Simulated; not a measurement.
Input and command of a calculation (plane waves; scalar-relativistic PAW potentials unless the input names others):

```yaml
crystal:
  lattice:
    - [3.0763627035, 0.0, 0.0]
    - [-1.5381813518, 2.6642082526, 0.0]
    - [0.0, 0.0, 3.1960656]
  atoms:
    - { symbol: Mg, position: [0.0, 0.0, 0.0] }
    - { symbol: B, position: [0.3333333333, 0.6666666667, 0.5] }
    - { symbol: B, position: [0.6666666667, 0.3333333333, 0.5] }
basis:
  ecutwfc: 420
kpoints:
  mp_grid: { grid: [15, 15, 12] }
hamiltonian:
  xc: pbesol
scf:
  occupations: { method: gaussian, width: 0.1 }
  mixing: { algorithm: broyden, beta: 1.0, ndim: 1, preconditioner: none }
  max_iter: 60
output:
  forces: true
  eigenvalues: true
  stress: true
```

```bash
dft run input.yaml --threads 1 --pin off --max-ram 1331MiB --backend cpu --events-out ev --progress --plain --runs-dir out
```

Abridged log:
```
Basis set: ecut = 420 eV, 527 PW (Γ), exchange–correlation on 48×48×48 points (8 copies of the dense FFT grid, shifted against one another)
Bands: 12, of which v1, the nominal top of the filled ones, is band 8 counted from 1 (7 counted from 0)
Symmetry: 24 space group operations
k-points: 189 of 2700
SCF iter   1: F=—  HF=-2217.610537 eV  |F-HF|=—  |Δ(HF+E_count)|=         —  Δρ=3.67e-3  dr2=2.95e-3  ethr=1.77e-3  ⟨swp⟩=5.0  Hψ=12036  notcnv=0
SCF iter   2: F=—  HF=-2217.610304 eV  |F-HF|=—  |Δ(HF+E_count)|=   2.33e-4  Δρ=1.74e-3  dr2=9.18e-4  ethr=1.85e-5  ⟨swp⟩=2.0  Hψ=5270  notcnv=0  κ⁻¹=1.0e0(r=1)
SCF iter   3: F=—  HF=-2217.609903 eV  |F-HF|=—  |Δ(HF+E_count)|=   4.01e-4  Δρ=2.90e-4  dr2=4.10e-5  ethr=5.74e-6  ⟨swp⟩=2.4  Hψ=3300  notcnv=0  κ⁻¹=1.0e0(r=1)
SCF iter   4: F=—  HF=-2217.609888 eV  |F-HF|=—  |Δ(HF+E_count)|=   1.56e-5  Δρ=1.27e-4  dr2=2.67e-6  ethr=2.56e-7  ⟨swp⟩=2.1  Hψ=3504  notcnv=0  κ⁻¹=1.0e0(r=1)
SCF iter   5: F=—  HF=-2217.609886 eV  |F-HF|=—  |Δ(HF+E_count)|=   2.24e-6  Δρ=4.38e-5  dr2=1.88e-7  ethr=1.67e-8  ⟨swp⟩=2.0  Hψ=3679  notcnv=0  κ⁻¹=1.0e0(r=1)
SCF iter   6: F=-2217.609885 eV  HF=-2217.609885 eV  |F-HF|=4.36e-8  |Δ(HF+E_count)|=   2.40e-7  Δρ=1.31e-5  dr2=4.61e-8  ethr=6.25e-10  ⟨swp⟩=5.2  Hψ=10604  notcnv=0
SCF 1 converged in 6 iterations: F = -2217.609885 eV  dr2 = 4.61e-8
SCF converged after 6 iterations
Stability not checked: this state was not tested for a lower state beside it, because the mixer in use, unlike msr1, does not test its closes by its own steps (another_mixer; see scf.mixing.algorithm and scf.lower_state_search)
Free energy (F): -2217.609885 eV
Harris-Foulkes:  -2217.609885 eV  (|F-HF|=4.36e-8)
Internal energy: -2217.606443 eV  (E = F + TS)
E sigma→0 (E₀):  -2217.608164 eV
Entropy (-TS):   -0.003442 eV (-1.147 meV/atom)
Fermi energy:    10.334615 eV
--- Forces (eV/Å), atoms counted from 1 ---
  atom   1  Mg     0.00000000     0.00000000     0.00000000
  atom   2  B      0.00000000     0.00000000     0.00000000
  atom   3  B      0.00000000     0.00000000     0.00000000
--- Stress (GPa, compression-positive) ---
        3.873807       0.000000       0.000000
        0.000000       3.873807       0.000000
        0.000000       0.000000      24.294075
  P = ⅓ Tr σ = 10.6806 GPa (106.806 kbar)
```

One setting here is unusual or wrong in general: mixing far too strong (scf.mixing: not typed → {"algorithm": "broyden", "beta": 1.0, "ndim": 1, "preconditioner": "none"}). For this cell it did little harm to the result: the run converged in 6 SCF iterations (reference: 6) with an energy at zero smearing within 0.01 meV/atom of the reference's, pressure 10.68 GPa, largest force 0.000 eV/Å, no gap on the mesh. A reference run from the same start on usual settings converged with pressure 10.68 GPa, largest force 0.000 eV/Å, no gap on the mesh.

Timing: of two timed runs behind this (inputs of 3 atoms), the shorter took 6.2 s of wall time and the longer 8.3 s, on one thread (processor not recorded). Of these: PBEsol single point, 8.3 s. The program was a development build.
